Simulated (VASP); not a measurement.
Write the native input for VASP 6.6.1 that does the following.

| Item | Value |
| --- | --- |
| Task | electric field gradients |
| Functional | PBEsol |
| Potentials or basis | VASP PAW PBE potentials, release 64 (C, Cl, F) |
| Cutoff | 520 eV |
| k mesh | 4 × 4 × 5 |
| Occupations | fermi-dirac, width 0.02 eV |
| Spin | no spin polarisation |
| Further INCAR settings | ALGO = Normal; EDIFF = 1e-07 |

The structure of CClF3 lies in POSCAR:

```
CClF3
1.0
    3.5860080500     -4.7762632100      0.0000000000
    3.5860080500      4.7762632100      0.0000000000
    0.0000000000      0.0000000000      4.6791897900
C Cl F
2 2 6
Direct
    0.3103661200      0.6896338800      0.9986446100
    0.6896338800      0.3103661200      0.4986446100
    0.1339337800      0.8660662200      0.9037435900
    0.8660662200      0.1339337800      0.4037435900
    0.3254188000      0.6745812000      0.2837098500
    0.6745812000      0.3254188000      0.7837098500
    0.5265447000      0.7764149800      0.8942009800
    0.4734553000      0.2235850200      0.3942009800
    0.2235850200      0.4734553000      0.8942009800
    0.7764149800      0.5265447000      0.3942009800
```

The cell comes from a database or a generator and needn't be the stable form of this composition.

One way to write it, as run:

INCAR

```
SYSTEM = CClF3
PREC = Accurate ; ENCUT = 520
EDIFF = 1E-7 ; ISMEAR = -1
SIGMA = 0.02 ; LREAL = .False.
LASPH = .True. ; NELM = 80
ALGO = Normal ; ISIF = 2
LWAVE = .False. ; LCHARG = .False.
GGA = PS ; LEFG = .True.
```

KPOINTS

```
regular mesh
0
Gamma
  4 4 5
  0 0 0
```

Potentials or basis: VASP PAW PBE potentials, release 64 (C, Cl, F).

Run with:

```sh
$ cat potpaw_PBE.64/C/POTCAR potpaw_PBE.64/Cl/POTCAR potpaw_PBE.64/F/POTCAR > POTCAR
$ mpirun -np 1 vasp_std > vasp.out
```

Results of the run:

```
Pressure               : 0.9 GPa
Largest force          : 0.125 eV/Å
Band gap on the k mesh : 6.73 eV, indirect (least direct gap 6.75 eV)
```

Caveat: the PAW data sets were made with another functional, which shifts forces and pressure a little; an odd mesh through Γ misses points on the zone boundary, where band edges often lie.

Wall time 67 s on 1 thread of Intel(R) Xeon(R) 6975P-C (Granite Rapids) (shared host), peak memory 0.32 GiB.
